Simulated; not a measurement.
SnSe2:

```
Sn Se
1.0
     3.81100    0.00000    0.00000
    -1.90550    3.30042    0.00000
     0.00000    0.00000    6.13600
Sn Se
1 2
Direct
  0.00000 0.00000 0.00000
  0.66667 0.33333 0.75100
  0.33333 0.66667 0.24900
```

- Program: an electronic-structure code
- Task: relaxation of cell and atoms
- Functional: revPBE
- Potentials or basis: built-in PAW
- Cutoff: 420 eV (not typed: the program's choice for these potentials)
- k mesh: 8 × 8 × 5
- Occupations: fermi-dirac, width 0.05 eV
- Spin: no spin polarisation

At the start: volume 25.73 Å³/atom.

Task: Where does the relaxation end?

Result: It ends after 21 steps and the volume is 39.17 Å³/atom (+52.3 %); space group P-3m1 (No. 164, to 0.05 Å).

Step by step:
```
step  energy change (eV)  largest force (eV/Å)  volume (Å³)
   1              0.0000                0.8173        77.18
   2             -0.0279                1.0230        86.38
   3             -0.1563                0.0928        91.83
   4             -0.1946                0.0558        90.09
   5             -0.2100                0.0459        91.12
   6             -0.2164                0.0297        93.47
   7             -0.2186                0.0008        95.81
   8             -0.2305                0.0032        95.81
   9             -0.2358                0.0132        98.08
  10             -0.2421                0.0264       102.12
  11             -0.2445                0.0725       105.90
  12             -0.2454                0.0007       107.14
  13             -0.2454                0.0089       108.61
  14             -0.2454                0.0002       108.45
  15             -0.2490                0.0020       108.45
  16             -0.2496                0.0036       110.38
  17             -0.2499                0.0257       114.28
  18             -0.2500                0.0015       114.60
  19             -0.2498                0.0058       116.94
  20             -0.2497                0.0018       117.52
  21             -0.2513                0.0008       117.52
```

Final structure:
```yaml
crystal:
  lattice:
    - [3.90239, 0.00000, 0.00000]
    - [-1.95120, 3.37957, 0.00000]
    - [0.00000, 0.00000, 8.91109]
  atoms:
    - { symbol: Sn, position: [0.00000, 0.00000, 0.00000] }
    - { symbol: Se, position: [0.66667, 0.33333, 0.82092] }
    - { symbol: Se, position: [0.33333, 0.66667, 0.17908] }
```

Caveat: the volume moved by over 15 %; the plane-wave basis is chosen anew once the cell has moved, so the energies of steps on either side of that aren't comparable; this functional lacks dispersion, which binds the layers, so the pressure and a relaxed spacing across them are unreliable, and here the layers came unbound; the volume moved by +52 % from the deposited cell, more than functionals usually miss; the PAW data sets come from PBE, with cores solved anew for the run's functional, which leaves a small shift of forces and pressure.

The revPBE cell relaxation behind this (3 atoms in its input) took 31 s (wall time) on 2 threads of Intel Xeon Platinum 8581C (Emerald Rapids), with a peak memory of 0.53 GiB. Command: `dft run input.yaml --threads 2 --pin off --max-ram 5120MiB --backend cpu --events-out ev --progress --plain --runs-dir out`. The host was shared with other jobs. The program was a development build.
